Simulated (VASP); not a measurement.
Write the native input for VASP 6.6.1 that does the following.

- Task: single point
- Functional: PBE
- Potentials or basis: VASP PAW PBE potentials, release 64 (As, Al)
- Cutoff: 520 eV
- k mesh: 9 × 9 × 9
- Occupations: fermi-dirac, width 0.05 eV
- Spin: no spin polarisation
- Further INCAR settings: ALGO = Normal; EDIFF = 1e-07; NBANDS = 11

The structure of AlAs lies in POSCAR:

```
AlAs
1.0
    0.0000000000      2.6484560000      2.6484560000
    2.6484560000      0.0000000000      2.6484560000
    2.6484560000      2.6484560000      0.0000000000
As Al
1 1
Direct
    0.0000000000      0.0000000000      0.0000000000
    0.5000000000      0.5000000000      0.5000000000
```

Measurements of this composition are mostly on another form, of space group No. 216.

One way to write it, as run:

INCAR

```
SYSTEM = AlAs
PREC = Accurate ; ENCUT = 520
EDIFF = 1E-7 ; ISMEAR = -1
SIGMA = 0.05 ; LREAL = .False.
LASPH = .True. ; NELM = 80
ALGO = Normal ; ISIF = 2
LWAVE = .False. ; LCHARG = .False.
GGA = PE ; NBANDS = 11
```

KPOINTS

```
Automatic mesh
0
Gamma
  9 9 9
  0 0 0
```

Potentials or basis: VASP PAW PBE potentials, release 64 (As, Al).

Launch:

```console
$ cat potpaw_PBE.64/As/POTCAR potpaw_PBE.64/Al/POTCAR > POTCAR
$ mpirun -np 1 vasp_std > vasp.out
```

It gave:

```yaml
Pressure: 0.3 GPa
Band_gap_on_the_k_mesh: none (metal or under the smearing width)
```

It took 12 s on 1 thread of Intel(R) Xeon(R) Platinum 8259CL CPU @ 2.50GHz (Skylake/Cascade Lake), with other jobs on the host, peak memory 0.16 GiB.
